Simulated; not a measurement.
## YN: single point with HSE06 form with a typed share of exact exchange

The system is YN.

```
Y N
1.0
     0.00000    2.64799    2.64799
     2.64799    0.00000    2.64799
     2.64799    2.64799    0.00000
Y N
1 1
Direct
  0.00000 0.00000 0.00000
  0.25000 0.25000 0.25000
```

The cell comes from a database or a generator and needn't be the stable form of this composition.

- Program: an electronic-structure code
- Task: single point
- Functional: HSE06 form with a typed share of exact exchange
- Potentials or basis: built-in PAW
- Cutoff: 420 eV (not typed: the program's choice for these potentials)
- k mesh: 5 × 5 × 5
- Occupations: fermi-dirac, width 0.05 eV
- Spin: no spin polarisation
- Screening (1/Å): 0.2
- Share of exact exchange: 0.1

```yaml
Pressure: -1.8 GPa
Band_gap_on_the_k_mesh: 2.63 eV, indirect (least direct gap 2.90 eV)
```

Levels at points of the mesh, in eV from the valence-band top:
| k point | band 4 | band 5 | band 6 | band 7 | band 8 | band 9 | band 10 | band 11 | band 12 |
| --- | --- | --- | --- | --- | --- | --- | --- | --- | --- |
| (0.00, 0.00, 0.00) | -20.52 | -12.14 | -1.34 | -1.34 | -1.34 | 2.63 | 6.19 | 6.19 | 9.32 |

It took 14 s on 1 × NVIDIA H100 80GB HBM3 with 2 threads of AMD EPYC 7R13 Processor (Zen 3), with other jobs on the host, peak memory 1.5 GiB.

Caveat: odd divisions of the mesh miss points on the zone boundary, where band edges often lie, so the gap on the mesh can be too wide; the PAW data sets come from PBE, with cores solved anew for the run's functional, which leaves a small shift of forces and pressure; the thresholds are loose for stress. A k mesh can miss the band edges.
